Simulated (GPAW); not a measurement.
# InRh (Pm-3m) in GPAW: further runs

Runs on InRh. Level: PBEsol. Tasks: relaxation of cell and atoms.

Program: GPAW 26.7.0. These are calculated values, not measurements. Logs are shortened: lines on timing, memory, paths and dates and some standing lists are left out, and cuts for length are marked. The log counts tension as positive stress, the text compression.

### Step 1. The structure

It takes space group Pm-3m (No. 221, cubic). The conventional cell has a = 3.196 Å, b = 3.196 Å, c = 3.196 Å, α = 90.00°, β = 90.00°, γ = 90.00°. In (site symmetry m-3m) is surrounded by 8 Rh at 2.77 Å. Rh (site symmetry m-3m) has 8 In at 2.77 Å as nearest neighbours.

### Step 2. Relaxation of cell and atoms, PBEsol

run.py reads:

```python
from ase import Atoms
from ase.filters import FrechetCellFilter
from ase.io import write
from ase.optimize import BFGS
from gpaw import GPAW, PW, setup_paths

setup_paths.insert(0, '.')

atoms = Atoms(['In', 'Rh'],
              cell=[[3.196, 0.0, 0.0],
                    [0.0, 3.196, 0.0],
                    [0.0, 0.0, 3.196]],
              scaled_positions=[[0.5, 0.5, 0.5],
                                [0.0, 0.0, 0.0]],
              pbc=True)

calc = GPAW(mode=PW(600),
            xc='PBEsol',
            kpts={'size': (8, 8, 8), 'gamma': True},
            occupations={'name': 'fermi-dirac', 'width': 0.05},
            nbands=25,
            convergence={'density': 1e-05, 'forces': 0.0001},
            maxiter=150,
            txt='gpaw.txt')
atoms.calc = calc
opt = BFGS(FrechetCellFilter(atoms), trajectory='relax.traj', logfile='-')
done = opt.run(fmax=0.02, steps=60)
calc.write('gs.gpw')
write('result.traj', atoms)
print('Converged:', done)
print('Cell:', atoms.cell.cellpar().round(4))
print('Volume:', round(atoms.get_volume(), 4))
print(atoms.get_scaled_positions().round(5))
```

Potentials or basis: PAW data sets generated in the run's folder for this functional, pw.

On the command line:

```bash
gpaw-setup -f PBEsol In Rh
OMP_NUM_THREADS=1 python run.py
```

gpaw.txt:

```text
__  _  _
 | _ |_)|_||  |
 |__||  | ||/\| - 26.7.0

Input parameters:
  mode=PW(ecut=600.0),
  convergence={'density': 1e-05, 'forces': 0.0001},
  kpts=MonkhorstPack(size=(8, 8, 8), gamma=True),
  maxiter=150,
  nbands=25,
  occupations=Occupations(name='fermi-dirac', width=0.05),
  xc=XC(name='PBEsol')

Diagonalizing LCAO Hamiltonian
Converting LCAO to pw mode
   .-------.
  /|       |
 * |       |
 | |  In   |
 | .-------.
 |/       /
 Rh------*

Atoms  # Å, Bohr magnetons
|   | symbol |        x |        y |        z |    initial magnetic moments |
|---|--------|----------|----------|----------|-----------------------------|
| 0 |     In | 1.598000 | 1.598000 | 1.598000 | ( 0.0000,  0.0000,  0.0000) |
| 1 |     Rh | 0.000000 | 0.000000 | 0.000000 | ( 0.0000,  0.0000,  0.0000) |

Unit cell  # Å
| periodic |        x |        y |        z |  lengths |    angles |
|----------|----------|----------|----------|----------|-----------|
|      yes | 3.196000 | 0.000000 | 0.000000 | 3.196000 | 90.000000 |
|      yes | 0.000000 | 3.196000 | 0.000000 | 3.196000 | 90.000000 |
|      yes | 0.000000 | 0.000000 | 3.196000 | 3.196000 | 90.000000 |

Number of symmetries: 48
Symmetry operations  # r_c * U_cc + t_c -> r_c
|    | kind |            matrix            |
|----|------|------------------------------|
|  0 |  E   |  1, 0, 0,  0, 1, 0,  0, 0, 1 |
|  1 |  σ   |  1, 0, 0,  0, 1, 0,  0, 0,-1 |
|  2 |  σ   |  1, 0, 0,  0, 0, 1,  0, 1, 0 |
|  3 |  C4  |  1, 0, 0,  0, 0, 1,  0,-1, 0 |
|  4 |  C4  |  1, 0, 0,  0, 0,-1,  0, 1, 0 |
|  5 |  σ   |  1, 0, 0,  0, 0,-1,  0,-1, 0 |
|  6 |  σ   |  1, 0, 0,  0,-1, 0,  0, 0, 1 |
|  7 |  C2  |  1, 0, 0,  0,-1, 0,  0, 0,-1 |
|  8 |  σ   |  0, 1, 0,  1, 0, 0,  0, 0, 1 |
|  9 |  C2  |  0, 1, 0,  1, 0, 0,  0, 0,-1 |
| 10 |  C3  |  0, 1, 0,  0, 0, 1,  1, 0, 0 |
| 11 |  S6  |  0, 1, 0,  0, 0, 1, -1, 0, 0 |
| 12 |  S6  |  0, 1, 0,  0, 0,-1,  1, 0, 0 |
| 13 |  C3  |  0, 1, 0,  0, 0,-1, -1, 0, 0 |
| 14 |  C4  |  0, 1, 0, -1, 0, 0,  0, 0, 1 |
| 15 |  S4  |  0, 1, 0, -1, 0, 0,  0, 0,-1 |
| 16 |  C3  |  0, 0, 1,  1, 0, 0,  0, 1, 0 |
| 17 |  S6  |  0, 0, 1,  1, 0, 0,  0,-1, 0 |
| 18 |  σ   |  0, 0, 1,  0, 1, 0,  1, 0, 0 |
| 19 |  C4  |  0, 0, 1,  0, 1, 0, -1, 0, 0 |
| 20 |  C2  |  0, 0, 1,  0,-1, 0,  1, 0, 0 |
| 21 |  S4  |  0, 0, 1,  0,-1, 0, -1, 0, 0 |
| 22 |  S6  |  0, 0, 1, -1, 0, 0,  0, 1, 0 |
| 23 |  C3  |  0, 0, 1, -1, 0, 0,  0,-1, 0 |
| 24 |  S6  |  0, 0,-1,  1, 0, 0,  0, 1, 0 |
| 25 |  C3  |  0, 0,-1,  1, 0, 0,  0,-1, 0 |
| 26 |  C4  |  0, 0,-1,  0, 1, 0,  1, 0, 0 |
| 27 |  σ   |  0, 0,-1,  0, 1, 0, -1, 0, 0 |
| 28 |  S4  |  0, 0,-1,  0,-1, 0,  1, 0, 0 |
| 29 |  C2  |  0, 0,-1,  0,-1, 0, -1, 0, 0 |
| 30 |  C3  |  0, 0,-1, -1, 0, 0,  0, 1, 0 |
| 31 |  S6  |  0, 0,-1, -1, 0, 0,  0,-1, 0 |
| 32 |  C4  |  0,-1, 0,  1, 0, 0,  0, 0, 1 |
| 33 |  S4  |  0,-1, 0,  1, 0, 0,  0, 0,-1 |
[... 190 lines left out ...]
|          9 |         7.589 |     2.000 |
|         10 |         7.589 |     2.000 |
|         11 |         9.766 |     2.000 |
[... 8 lines left out ...]
|         20 |        27.249 |     0.000 |
|         21 |        27.249 |     0.000 |
|        ... |               |           |
|         24 |        34.232 |     0.000 |

No gap
No difference between direct/indirect transitions

Stress tensor  # eV/Ang^3
|        x |        y |        z |
|----------|----------|----------|
| 0.002778 | 0.000000 | 0.000000 |
| 0.000000 | 0.002778 | 0.000000 |
| 0.000000 | 0.000000 | 0.002778 |

Forces  # eV/Ang
|        x |        y |        z |
|----------|----------|----------|
| -0.00000 | -0.00000 | -0.00000 |  # In   0
| -0.00000 | -0.00000 | -0.00000 |  # Rh   1

Interpolating wave functions to new cell
   .-------.
  /|       |
 * |       |
 | |  In   |
 | .-------.
 |/       /
 Rh------*

Atoms  # Å, Bohr magnetons
|   | symbol |         x |         y |         z |    initial magnetic moments |
|---|--------|-----------|-----------|-----------|-----------------------------|
| 0 |     In |  1.597482 |  1.597482 |  1.597482 | ( 0.0000,  0.0000,  0.0000) |
| 1 |     Rh | -0.000000 | -0.000000 | -0.000000 | ( 0.0000,  0.0000,  0.0000) |

Unit cell  # Å
| periodic |        x |        y |        z |  lengths |    angles |
|----------|----------|----------|----------|----------|-----------|
|      yes | 3.194965 | 0.000000 | 0.000000 | 3.194965 | 90.000000 |
|      yes | 0.000000 | 3.194965 | 0.000000 | 3.194965 | 90.000000 |
|      yes | 0.000000 | 0.000000 | 3.194965 | 3.194965 | 90.000000 |

Number of symmetries: 48
Symmetry operations  # r_c * U_cc + t_c -> r_c
|    | kind |            matrix            |
|----|------|------------------------------|
|  0 |  E   |  1, 0, 0,  0, 1, 0,  0, 0, 1 |
|  1 |  σ   |  1, 0, 0,  0, 1, 0,  0, 0,-1 |
|  2 |  σ   |  1, 0, 0,  0, 0, 1,  0, 1, 0 |
|  3 |  C4  |  1, 0, 0,  0, 0, 1,  0,-1, 0 |
|  4 |  C4  |  1, 0, 0,  0, 0,-1,  0, 1, 0 |
|  5 |  σ   |  1, 0, 0,  0, 0,-1,  0,-1, 0 |
|  6 |  σ   |  1, 0, 0,  0,-1, 0,  0, 0, 1 |
|  7 |  C2  |  1, 0, 0,  0,-1, 0,  0, 0,-1 |
|  8 |  σ   |  0, 1, 0,  1, 0, 0,  0, 0, 1 |
|  9 |  C2  |  0, 1, 0,  1, 0, 0,  0, 0,-1 |
| 10 |  C3  |  0, 1, 0,  0, 0, 1,  1, 0, 0 |
| 11 |  S6  |  0, 1, 0,  0, 0, 1, -1, 0, 0 |
| 12 |  S6  |  0, 1, 0,  0, 0,-1,  1, 0, 0 |
| 13 |  C3  |  0, 1, 0,  0, 0,-1, -1, 0, 0 |
| 14 |  C4  |  0, 1, 0, -1, 0, 0,  0, 0, 1 |
| 15 |  S4  |  0, 1, 0, -1, 0, 0,  0, 0,-1 |
| 16 |  C3  |  0, 0, 1,  1, 0, 0,  0, 1, 0 |
| 17 |  S6  |  0, 0, 1,  1, 0, 0,  0,-1, 0 |
| 18 |  σ   |  0, 0, 1,  0, 1, 0,  1, 0, 0 |
| 19 |  C4  |  0, 0, 1,  0, 1, 0, -1, 0, 0 |
| 20 |  C2  |  0, 0, 1,  0,-1, 0,  1, 0, 0 |
| 21 |  S4  |  0, 0, 1,  0,-1, 0, -1, 0, 0 |
| 22 |  S6  |  0, 0, 1, -1, 0, 0,  0, 1, 0 |
| 23 |  C3  |  0, 0, 1, -1, 0, 0,  0,-1, 0 |
| 24 |  S6  |  0, 0,-1,  1, 0, 0,  0, 1, 0 |
| 25 |  C3  |  0, 0,-1,  1, 0, 0,  0,-1, 0 |
| 26 |  C4  |  0, 0,-1,  0, 1, 0,  1, 0, 0 |
| 27 |  σ   |  0, 0,-1,  0, 1, 0, -1, 0, 0 |
| 28 |  S4  |  0, 0,-1,  0,-1, 0,  1, 0, 0 |
| 29 |  C2  |  0, 0,-1,  0,-1, 0, -1, 0, 0 |
| 30 |  C3  |  0, 0,-1, -1, 0, 0,  0, 1, 0 |
| 31 |  S6  |  0, 0,-1, -1, 0, 0,  0,-1, 0 |
| 32 |  C4  |  0,-1, 0,  1, 0, 0,  0, 0, 1 |
| 33 |  S4  |  0,-1, 0,  1, 0, 0,  0, 0,-1 |
[... 178 lines left out ...]
Fermi level: 10.993
Eigenvalues  # (at kpt = [0.000, 0.000, 0.000])
| band index |      eig [eV] | occ [0-2] |
|------------|---------------|-----------|
|          0 |       -35.078 |     2.000 |
|        ... |               |           |
|          6 |        -3.374 |     2.000 |
|          7 |        -3.374 |     2.000 |
|          8 |         0.471 |     2.000 |
|          9 |         7.600 |     2.000 |
|         10 |         7.600 |     2.000 |
|         11 |         9.780 |     2.000 |
[... 8 lines left out ...]
|         20 |        27.267 |     0.000 |
|         21 |        27.267 |     0.000 |
|        ... |               |           |
|         24 |        34.268 |     0.000 |

No gap
No difference between direct/indirect transitions

Stress tensor  # eV/Ang^3
|         x |         y |        z |
|-----------|-----------|----------|
|  0.001735 | -0.000000 | 0.000000 |
| -0.000000 |  0.001735 | 0.000000 |
|  0.000000 |  0.000000 | 0.001735 |

Forces  # eV/Ang
|        x |        y |        z |
|----------|----------|----------|
| -0.00000 | -0.00000 | -0.00000 |  # In   0
| -0.00000 | -0.00000 | -0.00000 |  # Rh   1

Interpolating wave functions to new cell

            In

       Rh

Atoms  # Å, Bohr magnetons
|   | symbol |         x |        y |         z |    initial magnetic moments |
|---|--------|-----------|----------|-----------|-----------------------------|
| 0 |     In |  1.596624 | 1.596624 |  1.596624 | ( 0.0000,  0.0000,  0.0000) |
| 1 |     Rh | -0.000000 | 0.000000 | -0.000000 | ( 0.0000,  0.0000,  0.0000) |

Unit cell  # Å
| periodic |         x |         y |        z |  lengths |    angles |
|----------|-----------|-----------|----------|----------|-----------|
|      yes |  3.193248 |  0.000000 | 0.000000 | 3.193248 | 90.000000 |
|      yes |  0.000000 |  3.193248 | 0.000000 | 3.193248 | 90.000000 |
|      yes | -0.000000 | -0.000000 | 3.193248 | 3.193248 | 90.000000 |

Number of symmetries: 48
Symmetry operations  # r_c * U_cc + t_c -> r_c
|    | kind |            matrix            |
|----|------|------------------------------|
|  0 |  E   |  1, 0, 0,  0, 1, 0,  0, 0, 1 |
|  1 |  σ   |  1, 0, 0,  0, 1, 0,  0, 0,-1 |
|  2 |  σ   |  1, 0, 0,  0, 0, 1,  0, 1, 0 |
|  3 |  C4  |  1, 0, 0,  0, 0, 1,  0,-1, 0 |
|  4 |  C4  |  1, 0, 0,  0, 0,-1,  0, 1, 0 |
|  5 |  σ   |  1, 0, 0,  0, 0,-1,  0,-1, 0 |
|  6 |  σ   |  1, 0, 0,  0,-1, 0,  0, 0, 1 |
|  7 |  C2  |  1, 0, 0,  0,-1, 0,  0, 0,-1 |
|  8 |  σ   |  0, 1, 0,  1, 0, 0,  0, 0, 1 |
|  9 |  C2  |  0, 1, 0,  1, 0, 0,  0, 0,-1 |
| 10 |  C3  |  0, 1, 0,  0, 0, 1,  1, 0, 0 |
| 11 |  S6  |  0, 1, 0,  0, 0, 1, -1, 0, 0 |
| 12 |  S6  |  0, 1, 0,  0, 0,-1,  1, 0, 0 |
| 13 |  C3  |  0, 1, 0,  0, 0,-1, -1, 0, 0 |
| 14 |  C4  |  0, 1, 0, -1, 0, 0,  0, 0, 1 |
| 15 |  S4  |  0, 1, 0, -1, 0, 0,  0, 0,-1 |
| 16 |  C3  |  0, 0, 1,  1, 0, 0,  0, 1, 0 |
| 17 |  S6  |  0, 0, 1,  1, 0, 0,  0,-1, 0 |
| 18 |  σ   |  0, 0, 1,  0, 1, 0,  1, 0, 0 |
| 19 |  C4  |  0, 0, 1,  0, 1, 0, -1, 0, 0 |
| 20 |  C2  |  0, 0, 1,  0,-1, 0,  1, 0, 0 |
| 21 |  S4  |  0, 0, 1,  0,-1, 0, -1, 0, 0 |
| 22 |  S6  |  0, 0, 1, -1, 0, 0,  0, 1, 0 |
| 23 |  C3  |  0, 0, 1, -1, 0, 0,  0,-1, 0 |
| 24 |  S6  |  0, 0,-1,  1, 0, 0,  0, 1, 0 |
| 25 |  C3  |  0, 0,-1,  1, 0, 0,  0,-1, 0 |
| 26 |  C4  |  0, 0,-1,  0, 1, 0,  1, 0, 0 |
| 27 |  σ   |  0, 0,-1,  0, 1, 0, -1, 0, 0 |
| 28 |  S4  |  0, 0,-1,  0,-1, 0,  1, 0, 0 |
| 29 |  C2  |  0, 0,-1,  0,-1, 0, -1, 0, 0 |
| 30 |  C3  |  0, 0,-1, -1, 0, 0,  0, 1, 0 |
| 31 |  S6  |  0, 0,-1, -1, 0, 0,  0,-1, 0 |
| 32 |  C4  |  0,-1, 0,  1, 0, 0,  0, 0, 1 |
| 33 |  S4  |  0,-1, 0,  1, 0, 0,  0, 0,-1 |
[... 178 lines left out ...]
Fermi level: 11.019
Eigenvalues  # (at kpt = [0.000, 0.000, 0.000])
| band index |      eig [eV] | occ [0-2] |
|------------|---------------|-----------|
|          0 |       -35.056 |     2.000 |
|        ... |               |           |
|          6 |        -3.350 |     2.000 |
|          7 |        -3.350 |     2.000 |
|          8 |         0.483 |     2.000 |
|          9 |         7.618 |     2.000 |
|         10 |         7.618 |     2.000 |
|         11 |         9.804 |     2.000 |
[... 8 lines left out ...]
|         20 |        27.297 |     0.000 |
|         21 |        27.297 |     0.000 |
|        ... |               |           |
|         24 |        34.327 |     0.000 |

No gap
No difference between direct/indirect transitions

Stress tensor  # eV/Ang^3
|         x |         y |        z |
|-----------|-----------|----------|
|  0.000005 | -0.000000 | 0.000000 |
| -0.000000 |  0.000005 | 0.000000 |
|  0.000000 |  0.000000 | 0.000005 |

Forces  # eV/Ang
|        x |        y |        z |
|----------|----------|----------|
|  0.00000 |  0.00000 |  0.00000 |  # In   0
| -0.00000 | -0.00000 | -0.00000 |  # Rh   1

# Writing to gs.gpw (mode='')
```

Run time: 23 s. Hardware: 1 thread of Intel Xeon 6975P-C (Granite Rapids), shared host; peak memory 0.19 GiB.

Results:

* Free energy: -12.2736 eV
* Relaxed volume: 16.28 Å³/atom
* Relaxed cell: a = 3.193 Å, b = 3.193 Å, c = 3.193 Å, α = 90.00°, β = 90.00°, γ = 90.00°
* Space group after relaxing (to 0.05 Å): Pm-3m (No. 221)
* Energy gained by relaxing: 0.1 meV/atom
* Ionic steps: 3
* Pressure after relaxing: 0.0 GPa
* Band gap on the k mesh: none (metal or under the smearing width)

Step by step:
```
step  energy change (eV)  largest force (eV/Å)  pressure (GPa)  volume (Å³)
   1              0.0000                0.0000           -0.45        32.65
   2             -0.0001                0.0000           -0.28        32.61
   3             -0.0001                0.0000            0.00        32.56
```

Final structure:
```xyz
2
Lattice="3.1932 0.0000 0.0000 0.0000 3.1932 0.0000 0.0000 0.0000 3.1932" Properties=species:S:1:pos:R:3 pbc="T T T"
In    1.5966    1.5966    1.5966
Rh    0.0000    0.0000    0.0000
```

Levels at points of the mesh, in eV from the Fermi level:
```csv
k point,band 11,band 12,band 13,band 14,band 15,band 16,band 17,band 18
"(0.00, 0.00, 0.00)",-3.40,-1.22,-1.22,-1.22,4.51,4.51,4.51,10.98
"(0.50, 0.00, 0.00)",-3.43,-2.64,-2.64,-1.34,0.02,10.15,10.73,10.73
"(0.50, 0.50, 0.00)",-2.39,-2.39,-1.78,-1.78,-0.53,2.94,3.64,9.94
"(0.50, 0.50, 0.50)",-4.82,-0.47,-0.47,0.24,4.28,4.28,4.28,5.66
```

Caveat: the real-space grid changes only in steps as the cell moves.

### Step 3. Relaxation of cell and atoms, PBEsol, target pressure 2 GPa, at which the enthalpy is minimised

run.py: that of step 2 with these lines changed.

```diff
@@ -4,2 +4,3 @@
 from ase.optimize import BFGS
+from ase.units import GPa
 from gpaw import GPAW, PW, setup_paths
@@ -25,3 +26,3 @@
 atoms.calc = calc
-opt = BFGS(FrechetCellFilter(atoms), trajectory='relax.traj', logfile='-')
+opt = BFGS(FrechetCellFilter(atoms, scalar_pressure=2 * GPa), trajectory='relax.traj', logfile='-')
 done = opt.run(fmax=0.02, steps=60)
```

Potentials or basis: PAW data sets generated in the run's folder for this functional, pw.

On the command line:

```bash
gpaw-setup -f PBEsol In Rh
OMP_NUM_THREADS=1 python run.py
```

It took 25 s on 1 thread of Intel Xeon 6975P-C (Granite Rapids), shared host; peak memory 0.19 GiB.

It converged, with:

```yaml
Free_energy: -12.2712 eV
Relaxed_volume: 16.10 Å³/atom
Relaxed_cell: a = 3.181 Å, b = 3.181 Å, c = 3.181 Å, α = 90.00°, β = 90.00°, γ = 90.00°
Space_group_after_relaxing_to_0.05_Å: Pm-3m (No. 221)
Energy_change_on_relaxing_the_enthalpy_is_what_falls: +1.1 meV/atom
Ionic_steps: 3
Pressure_after_relaxing: 2.0 GPa
Band_gap_on_the_k_mesh: none (metal or under the smearing width)
```

The path:
```tsv
step	energy change (eV)	largest force (eV/Å)	pressure (GPa)	volume (Å³)
1	0.0000	0.0000	-0.45	32.65
2	0.0001	0.0000	0.48	32.47
3	0.0022	0.0000	2.04	32.19
```

Final structure:
```
In Rh
1.0
     3.18111    0.00000    0.00000
     0.00000    3.18111    0.00000
     0.00000    0.00000    3.18111
In Rh
1 1
Direct
  0.50000 0.50000 0.50000
  0.00000 0.00000 0.00000
```

Levels at points of the mesh, in eV from the Fermi level:
```csv
k point,band 11,band 12,band 13,band 14,band 15,band 16,band 17,band 18
"(0.00, 0.00, 0.00)",-3.46,-1.23,-1.23,-1.23,4.54,4.54,4.54,11.15
"(0.50, 0.00, 0.00)",-3.49,-2.69,-2.69,-1.36,0.03,10.19,10.84,10.84
"(0.50, 0.50, 0.00)",-2.44,-2.44,-1.80,-1.80,-0.54,3.01,3.69,10.02
"(0.50, 0.50, 0.50)",-4.90,-0.48,-0.48,0.28,4.31,4.31,4.31,5.72
```

Caveat: the real-space grid changes only in steps as the cell moves.

(Continued in part 2 of 3.)
